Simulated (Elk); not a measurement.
**DyMg₃: Fourier components of the all-electron density**

```xyz
4
Lattice="0.0000 3.6370 3.6370 3.6370 0.0000 3.6370 3.6370 3.6370 0.0000" Properties=species:S:1:pos:R:3 pbc="T T T"
Dy    0.0000    0.0000    0.0000
Mg    5.4555    5.4555    5.4555
Mg    3.6370    3.6370    3.6370
Mg    1.8185    1.8185    1.8185
```

Atoms are numbered in the order listed.

The cell is the one relaxed in the Materials Project (mp-1546), not relaxed further here; entries there can be hypothetical.

Where the f shell is localised, expect the real compound to differ from this run without U.

Runs of this kind can end on a higher state of the open shell or of the magnetic order, so this needn't be the ground state of the method.

Spin–orbit coupling is left out, though it moves levels of the heavy atoms by tenths of an eV or more.

Method: DFT, PBE, all-electron APW+lo, Dirac cores, scalar-relativistic bands (Elk 11.2.3 with local patches).

The runs use a Γ-centred 7×7×7 k mesh, Fermi–Dirac smearing of 0.0816 eV, R·Kmax = 8 on the mean sphere radius, lmax = 10, spin-polarised from start moments Dy1 up, ending with a cell moment of 4.59 μB; Elk's stock basis has no local orbital for empty d or f shells, so empty levels can lie too high; no run of a second program bears this one out, and levels, gaps and moments can depend on Elk's basis and start.

|F| is in electrons for the cell listed above (4 atoms), for atoms at rest (no thermal factor, no anomalous dispersion); h k l refer to that cell's reciprocal vectors, one member of each set of equal d and |F|.

```json
{"h k l": "0 1 0", "count": "8", "d (Å)": "4.1997", "sin θ/λ (1/Å)": "0.119", "F modulus (e)": "50.27"}
{"h k l": "1 0 1", "count": "6", "d (Å)": "3.6370", "sin θ/λ (1/Å)": "0.137", "F modulus (e)": "?"}
{"h k l": "2 1 1", "count": "12", "d (Å)": "2.5718", "sin θ/λ (1/Å)": "0.194", "F modulus (e)": "81.32"}
{"h k l": "1 0 2", "count": "24", "d (Å)": "2.1932", "sin θ/λ (1/Å)": "0.228", "F modulus (e)": "44.59"}
{"h k l": "0 2 0", "count": "8", "d (Å)": "2.0998", "sin θ/λ (1/Å)": "0.238", "F modulus (e)": "44.07"}
{"h k l": "0 2 2", "count": "6", "d (Å)": "1.8185", "sin θ/λ (1/Å)": "0.275", "F modulus (e)": "?"}
{"h k l": "2 -1 0", "count": "24", "d (Å)": "1.6688", "sin θ/λ (1/Å)": "0.300", "F modulus (e)": "?"}
{"h k l": "2 1 -1", "count": "24", "d (Å)": "1.6265", "sin θ/λ (1/Å)": "0.307", "F modulus (e)": "40.19"}
{"h k l": "1 1 -2", "count": "24", "d (Å)": "1.4848", "sin θ/λ (1/Å)": "0.337", "F modulus (e)": "66.64"}
{"h k l": "3 0 0", "count": "8", "d (Å)": "1.3999", "sin θ/λ (1/Å)": "0.357", "F modulus (e)": "37.76"}
{"h k l": "3 2 0", "count": "24", "d (Å)": "1.3999", "sin θ/λ (1/Å)": "0.357", "F modulus (e)": "37.71"}
{"h k l": "2 -2 0", "count": "12", "d (Å)": "1.2859", "sin θ/λ (1/Å)": "0.389", "F modulus (e)": "61.59"}
```

Fill in the row 0 2 2.

|F| = 72.92 e.

Fill in the row 2 -1 0.

|F| = 40.59 e.

Fill in the row 1 0 1.

|F| = 49.34 e.

What is F(000)?

The number of electrons in the cell, 102.

Run time: the Elk run behind this (4 atoms in its input) took 11 min on one thread of Intel Xeon Platinum 8488C (Sapphire Rapids). Command: `OMP_NUM_THREADS=1 elk`. The host was shared with other jobs.
